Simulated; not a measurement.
Space group Pnma (No. 62). a = 5.796 Å, b = 3.479 Å, c = 6.836 Å, α = 90.00°, β = 90.00°, γ = 90.00°
```tsv
atom	site	symmetry	x	y	z
Ca	4c	.m.	0.2491	0.2500	0.8872
F	4c	.m.	0.4772	0.2500	0.1657
F	4c	.m.	0.6429	0.7500	0.4270
```

Equation of state of this CaF2 structure (not necessarily the ground state), with shape and atoms relaxed at each volume where symmetry leaves them free. These are results of DFT LDA, scalar-relativistic, plane waves, PAW, not measurements.

Cutoff 420 eV; k points 4×6×4 on the computed 12-atom cell (Γ-centred); Gaussian smearing, width 0.02 eV; no spin polarisation.

| V (Å³/atom) | E − E(largest V) (meV/atom) | P (GPa) | gap on mesh (eV) |
| --- | --- | --- | --- |
| 10.107 | 39.17 | 17.54 | 8.14 |
| 10.452 | 7.67 | 11.92 | 8.11 |
| 10.796 | -12.69 | 7.20 | 8.08 |
| 11.141 | -23.85 | 3.26 | 8.03 |
| 11.485 | -27.24 | 0.00 | 7.99 |
| 11.830 | -24.25 | -2.64 | 7.82 |
| 12.174 | -16.32 | -4.69 | 7.60 |
| 12.634 | 0.00 | -6.57 | 7.31 |

Problem. Fit a third-order Birch–Murnaghan equation to E(V).

Solution. V0 = 11.49 Å³/atom, B0 = 95 GPa, B0' = 5.9.

The gaps are read on the mesh, which can miss the band edges, so they can be too wide.

This form isn't the usual stable structure of the compound.

Wall-clock times with 12 atoms in the input, where recorded: LDA cell relaxation, 68 s on 2 threads of virtual AMD Turin (Zen 5); LDA fixed-volume relaxation (7 runs), 1.7 to 2.8 min each on 2 threads of AMD EPYC (Zen 3). This isn't a like-for-like benchmark. The hosts were shared, so the times are rough. The program was a development build.
